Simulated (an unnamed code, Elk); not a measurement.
# ScAs: computed DOS

Space group Fm-3m (No. 225). a = 5.487 Å, b = 5.487 Å, c = 5.487 Å, α = 90.00°, β = 90.00°, γ = 90.00°
```tsv
atom	site	symmetry	x	y	z
Sc	4a	m-3m	0.0000	0.0000	0.0000
As	4b	m-3m	0.5000	0.0000	0.0000
```

The runs use the primitive cell with vectors (0.000, 2.744, 2.744), (2.744, 0.000, 2.744), (2.744, 2.744, 0.000) Å, to which the k mesh refers.

The cell is COD entry 9008711, as deposited and not checked against the literature; nothing was relaxed. It differs from other determinations.

Level of theory: DFT, PBE, all-electron APW+lo, Dirac cores, scalar-relativistic bands (Elk 11.2.3 with local patches).

The runs use a Γ-centred 9×9×9 k mesh, Fermi–Dirac smearing of 0.0544 eV, R·Kmax = 8 on the mean sphere radius, lmax = 10, no spin polarisation; the unnamed code's LAPW agrees with Elk's plain run of this crystal in finding no gap (where the two part, Elk's levels and gaps are left out).

States per eV and cell, averaged over 0.6 eV, from -4.9 to 5.9 eV, with energies (bin centres) from the Fermi level; empty bins are left out. The partial columns, the largest 3 alone, are parts inside the muffin-tin spheres by angular momentum, or the part between the spheres (interstitial), summed over atoms of an element.

| E (eV) | total | Sc d | interstitial | As p |
| --- | --- | --- | --- | --- |
| -4.8 | 0.12 | 0.01 | 0.06 | 0.04 |
| -4.2 | 0.86 | 0.05 | 0.45 | 0.28 |
| -3.6 | 1.77 | 0.11 | 0.91 | 0.60 |
| -3.0 | 0.77 | 0.07 | 0.37 | 0.27 |
| -2.4 | 1.51 | 0.20 | 0.69 | 0.53 |
| -1.9 | 3.03 | 0.62 | 1.15 | 1.16 |
| -1.3 | 1.66 | 0.32 | 0.62 | 0.66 |
| -0.7 | 0.50 | 0.11 | 0.18 | 0.20 |
| -0.1 | 0.21 | 0.06 | 0.08 | 0.06 |
| 0.5 | 0.39 | 0.18 | 0.15 | 0.04 |
| 1.0 | 0.99 | 0.56 | 0.32 | 0.06 |
| 1.6 | 1.94 | 1.26 | 0.51 | 0.08 |
| 2.2 | 3.34 | 2.43 | 0.66 | 0.11 |
| 2.8 | 4.70 | 3.45 | 0.83 | 0.21 |
| 3.3 | 2.22 | 1.50 | 0.38 | 0.19 |
| 3.9 | 1.74 | 1.06 | 0.35 | 0.14 |
| 4.5 | 1.20 | 0.62 | 0.30 | 0.13 |
| 5.1 | 0.77 | 0.31 | 0.24 | 0.10 |
| 5.7 | 0.60 | 0.16 | 0.23 | 0.07 |

(1) Which of the resolved shells contributes most within 0.3 eV of the Fermi level?

Answers

(1) Sc d, with 37 % of all states there; As p follows with 20 %.

Wall times with 2 atoms in the input: unnamed code, 23 s on one thread (processor not recorded). The unnamed code was a development build.
